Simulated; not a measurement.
Runs of the program on NbPd3. It takes space group I4/mmm (No. 139, tetragonal). Conventional cell: a = 3.870 Å, b = 3.870 Å, c = 7.960 Å, α = 90.00°, β = 90.00°, γ = 90.00°. Around Pd (site symmetry 4/mmm) lie 4 Nb at 2.74 Å and 8 Pd at 2.78 Å. Pd (site symmetry -4m2) has 8 Pd at 2.74 to 2.78 Å and 4 Nb at 2.78 Å as nearest neighbours. Around Nb (site symmetry 4/mmm) lie 12 Pd at 2.74 to 2.78 Å.

| level | gap on the mesh (eV) | pressure (GPa) | relaxed volume (Å³/atom) |
| --- | --- | --- | --- |
| PBEsol+D3(BJ) | none | 0.0 | (a) |
| PBEsol+D3(BJ)-ATM | none | 0.0 | 14.62 |
| PBEsol+D4 | none | 0.0 | 14.80 |
| PBEsol | none | 0.0 | 14.97 |

Alike in all rows: task relaxation of cell and atoms; potentials or basis built-in PAW; no spin polarisation; cell relaxed; k mesh 10 × 10 × 10; cutoff (eV) 420; smearing fermi-dirac 0.05 eV.

Problem. Fill in the values left out.

Solution. (a) 14.50.

Caveats: the plane-wave basis is chosen anew once the cell has moved, so the energies of steps on either side of that aren't comparable; the PAW data sets come from PBE, with cores solved anew for the run's functional, which leaves a small shift of forces and pressure; pairwise dispersion overbinds metals, which lowers pressure and volume (some runs).

A k mesh can miss the band edges, and the runs leave out spin-orbit coupling on Nb, Pd.

A gap of «none» marks a metal or a gap under the smearing width.

Time and hardware: 4 timed runs behind this (inputs of 4 atoms) needed 8 to 11 s of wall time each, on 2 threads of AMD EPYC 9R45 (Zen 5). For example: PBEsol cell relaxation, 8 s; PBEsol+D3(BJ) cell relaxation, 9.7 s; PBEsol+D4 cell relaxation, 11 s. The times give a sense of scale, and aren't a controlled comparison. The hosts were shared, so the times are rough. The program was a development build.
